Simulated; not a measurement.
# C: a faulty run and its cure

The input below was meant for crystalline C, with PBE, plane waves and PAW.

```yaml
crystal:
  lattice:
    - [1.22804797, -2.12706182, 0.0]
    - [1.22804797, 2.12706182, 0.0]
    - [0.0, 0.0, 7.17326776]
  atoms:
    - { symbol: C, position: [0.08337946, 0.91662054, 0.7531376] }
    - { symbol: C, position: [0.58337946, 0.41662054, 0.2468624] }
    - { symbol: C, position: [0.91662054, 0.08337946, 0.2468624] }
    - { symbol: C, position: [0.41662054, 0.58337946, 0.7531376] }
basis:
  ecutwfc: 420
kpoints:
  mp_grid: { grid: [18, 18, 6] }
hamiltonian:
  xc: optb88
scf:
  occupations: { method: gaussian, width: 0.1 }
output:
  forces: true
  stress: true
  eigenvalues: true
```

Command:

```bash
dft run input.yaml --threads 1 --pin off --max-ram 2560MiB --backend cpu --events-out ev --progress --plain --runs-dir out
```

The program printed:

```text
Error: YAML parse error: error: line 16 column 7: hamiltonian.xc: unknown variant `optb88`, expected one of `lda`, `lda-pw`, `pw92`, `pbe`, `pbesol`, `rpbe`, `revpbe`, `blyp`, `pbe0`, `revpbe0`, `b3lyp`, `b3lyp5`, `hse06`, `wpbeh`, `hiss`, `lc_wpbe`, `cam_b3lyp`, `hf`, `r2scan`, `r2scanh`, `r2scan0`, `r2scan50`
  --> <input>:16:7
   |
14 |   mp_grid: { grid: [18, 18, 6] }
15 | hamiltonian:
16 |   xc: optb88
   |       ^ hamiltonian.xc: unknown variant `optb88`, expected one of `lda`, `lda-pw`, `pw92`, `pbe`, `pbesol`, `rpbe`, `revpbe`, `blyp`, `pbe0`, `revpbe0`, `b3lyp`, `b3lyp5`, `hse06`, `wpbeh`, `hiss`, `lc_wpbe`, `cam_b3lyp`, `hf`, `r2scan`, `r2scanh`, `r2scan0`, `r2scan50`
17 | scf:
18 |   occupations: { method: gaussian, width: 0.1 }
   |
```

**Question.** Why did this happen?

**Answer.** The fault is a functional's name that the program doesn't know. The name isn't in the program's list. The cure is a listed name.

Fix:

```diff
 hamiltonian:
-  xc: optb88
+  xc: pbe
```

Result of the mended run: a pressure of 3.75 GPa, a largest force of 0.026 eV/Å, a gap on the mesh of 0.02 eV.

Time of the mended run: 9.6 s on 1 thread of Intel(R) Xeon(R) Platinum 8259CL CPU @ 2.50GHz (Skylake/Cascade Lake), with other jobs on the host, peak memory 0.46 GiB.

This form isn't the element's structure at ambient conditions.